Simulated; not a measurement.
# MnBr2 (P-3m1)

All numbers are calculated (LDA+U, U_eff = 4.0 eV (Dudarev form) on Mn d, fully localised double counting, collinear spin, scalar-relativistic, 420 eV, PAW set soft_2 (made for PBE), 6×6×6 mesh, Gaussian smearing of 0.05 eV) with a plane-wave PAW code.

```yaml
crystal:
  lattice:
    - [3.82000, 0.00000, 0.00000]
    - [-1.91000, 3.30822, 6.19000]
    - [0.00000, 0.00000, 12.38000]
  atoms:
    - { symbol: Mn, position: [0.00000, 0.00000, 0.00000] }
    - { symbol: Br, position: [0.33333, 0.66667, 0.79167] }
    - { symbol: Br, position: [0.66667, 0.33333, 0.20833] }
    - { symbol: Mn, position: [0.00000, 0.00000, 0.50000] }
    - { symbol: Br, position: [0.33333, 0.66667, 0.29167] }
    - { symbol: Br, position: [0.66667, 0.33333, 0.70833] }
```

The structure is that of a cell as deposited in COD, unrelaxed. The cell shown is twice the primitive one, so that more magnetic patterns fit.

Cell and atoms stay fixed. Atoms count from 1 in the text and from 0 in parts of the program's output.

Two runs on this cell converged from different starts. The ends of their outputs, energies left out (λ are the eigenvalues of a shell's occupation matrix):

Run A:

```
Magnetization: 0.0000 μB (29.0000 up, 29.0000 down)
Absolute magnetization: 9.7192 μB (∫|ρ↑−ρ↓|, with the PAW one-centre terms)
Per-site moments (μB) at R_I (Å): [(4.51394, 1.11137), (-0.02062, 1.11137), (-0.02062, 1.11137), (-4.51394, 1.11137), (0.02062, 1.11137), (0.02062, 1.11137)]
Fermi energy:    5.980606 eV
--- Forces (eV/Å), atoms counted from 1 ---
  atom   1  Mn     0.00000000     0.00000000     0.00000000
  atom   2  Br     0.00000000     0.01045554    -0.31812548
  atom   3  Br     0.00000000    -0.01045554     0.31812548
  atom   4  Mn     0.00000000     0.00000000     0.00000000
  atom   5  Br     0.00000000     0.01045570    -0.31812550
  atom   6  Br     0.00000000    -0.01045570     0.31812550
--- Stress (GPa, compression-positive) ---
       -1.610806       0.000000       0.000000
        0.000000      -1.619668       0.070590
        0.000000       0.070590      -2.158635
  P = ⅓ Tr σ = -1.7964 GPa (-17.964 kbar)
--- Löwdin populations: 6 sites ---
  site symbol       q [e]    m [muB]
     0     Mn     13.8926     4.7362
     1     Br      7.4662    -0.0348
     2     Br      7.4662    -0.0348
     3     Mn     13.8926    -4.7362
     4     Br      7.4662     0.0348
     5     Br      7.4662     0.0348
--- Occupation matrices: 2 shells (run DFT+U table (all-electron-ortho-atomic); ε = 2.87e-4) ---
  Mn0 d_3D up     Tr n = 4.9893  λ = 0.997 0.997 0.998 0.998 0.999
  Mn0 d_3D dn     Tr n = 0.2792  λ = 0.022 0.022 0.023 0.105 0.107
  Mn3 d_3D up     Tr n = 0.2792  λ = 0.022 0.022 0.023 0.105 0.107
  Mn3 d_3D dn     Tr n = 4.9893  λ = 0.997 0.997 0.998 0.998 0.999
```

Run B:

```
Magnetization: 2.0000 μB (30.0000 up, 28.0000 down)
Absolute magnetization: 8.2169 μB (∫|ρ↑−ρ↓|, with the PAW one-centre terms)
Per-site moments (μB) at R_I (Å): [(4.51765, 1.11137), (0.06029, 1.11137), (0.06029, 1.11137), (-2.82033, 1.11137), (0.01890, 1.11137), (0.01890, 1.11137)]
--- Magnetisation constraints (ε_frz = 1.0e-4 eV) ---
  site  kind      target   achieved (μB)  |Δ|max (μB)  g (eV/μB)  λ_eff  esc  ok  flags
  0     per_site  +4.5200  +4.5177        2.35e-3       0.00e0    0.000  0    —   released
  3     per_site  -1.8100  -2.8203        1.01e0        0.00e0    0.000  0    —   released
Fermi energy:    5.300445 eV
--- Forces (eV/Å), atoms counted from 1 ---
  atom   1  Mn     0.00000000     0.00000000     0.00000000
  atom   2  Br     0.00000000     0.23518786    -0.54116283
  atom   3  Br     0.00000000    -0.23518786     0.54116283
  atom   4  Mn     0.00000000     0.00000000     0.00000000
  atom   5  Br     0.00000000    -0.00033493    -0.36701344
  atom   6  Br     0.00000000     0.00033493     0.36701344
--- Stress (GPa, compression-positive) ---
       -3.266620       0.000000       0.000000
        0.000000      -2.169098       0.778817
        0.000000       0.778826      -3.085281
  P = ⅓ Tr σ = -2.8403 GPa (-28.403 kbar)
--- Löwdin populations: 6 sites ---
  site symbol       q [e]    m [muB]
     0     Mn     13.8919     4.7410
     1     Br      7.4086     0.0877
     2     Br      7.4086     0.0877
     3     Mn     14.0242    -3.0003
     4     Br      7.4630     0.0339
     5     Br      7.4630     0.0339
--- Occupation matrices: 2 shells (run DFT+U table (all-electron-ortho-atomic); ε = 1.58e-3) ---
  Mn0 d_3D up     Tr n = 4.9894  λ = 0.997 0.997 0.998 0.998 0.999
  Mn0 d_3D dn     Tr n = 0.2778  λ = 0.022 0.022 0.022 0.104 0.108
  Mn3 d_3D up     Tr n = 1.2187  λ = 0.022 0.024 0.074 0.108 0.991
  Mn3 d_3D dn     Tr n = 4.1961  λ = 0.209 0.996 0.996 0.997 0.998
```

Problem. Which run lies higher in energy, by how much, and why?

Solution. Run B, by 330.8 meV/atom. Run B has a gap of 1.00 eV and a whole-number cell moment of 2 μB, as a collinear insulator must have; run A has 5 d electrons in filled orbitals, 5 of them unpaired, the high-spin filling, a gap of 3.30 eV. On Mn4, N↑ − N↓ is 2.98 in size in run B against 4.71 in run A: with fewer parallel spins, run B lacks part of the exchange energy behind Hund's first rule. With J = 0 the Hubbard energy is (U/2) Σ λ(1 − λ), a penalty on fractional natural occupations. The sums Σ λ(1 − λ) over the cell's shells are 0.53 for run A and 0.66 for run B, which at U/2 = 2.00 eV give 1.06 and 1.32 eV per cell. Of the difference of 1.98 eV per cell, the Hubbard term gives 0.26 eV and all other terms 1.73 eV, so the Hubbard term itself makes little of it, though U shapes both states. The other terms are taken on each state's own density, so they aren't the result of a run without U.

In the lower state the fixed cell carries a pressure of -1.8 GPa and forces up to 0.32 eV/Å; relaxing would change energies and could change the order of close states.

Run B started from: ferrimagnetic site moments held at Mn1 4.52; Mn4 -1.81 μB at first, then free, moments Mn1 4.52; Mn4 -1.81 μB. Run A started from: antiferromagnetic start, free, moments Mn1 5.00; Mn4 -5.00 μB, occupations held for 8 iterations. At this level the cell was started in 17 ways. Run A holds the lowest state found for this cell, which doesn't make it the ground state. The value of U was drawn from a range and not derived for this compound; another value can change gaps, moments and the order of states. A gap on the mesh alone may shrink between mesh points.

Timing: 17 timed runs behind this (inputs of 6 atoms) took 4.2 to 42 s of wall time each (median 11 s), on 4 threads of AMD EPYC 9R45 (Zen 5). Launch command: `dft run input.yaml --threads 4 --pin off --max-ram 6144MiB --backend cpu --events-out ev --progress --plain --runs-dir out`. The hosts were shared, and the program was a development build.
